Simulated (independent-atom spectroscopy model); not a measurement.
**Electron backscattering and penetration of GaCl₃**

Material: GaCl₃, density 2.494 g/cm³ (from a cell in the Crystallography Open Database). Simulated by single-scattering Monte Carlo in a thick homogeneous target (6000 tracks per energy, so values carry statistical noise): Dirac partial-wave elastic cross sections of free atoms and continuous slowing down by the Joy-Luo formula, without straggling or secondary electrons. Tracks are followed down to 3 % of the beam energy or 100 eV, whichever is larger.

Beam tilt 0° from the normal.

| beam (keV) | backscatter coefficient | mean exit energy / beam energy | depth holding 99 % of tracks (nm) | median deposition depth (nm) | radius holding 90 % of exits (nm) |
| --- | --- | --- | --- | --- | --- |
| 2 | 0.26 | 0.67 | 91 | 29 | 47 |
| 20 | 0.24 | 0.67 | 3600 | 1200 | 2100 |
| 50 | 0.24 | 0.66 | 17000 | 5800 | 10000 |

Run: 2.3 s of CPU time on 1 thread of Intel(R) Xeon(R) Processor @ 2.60GHz (shared host), peak memory 0.87 GiB.
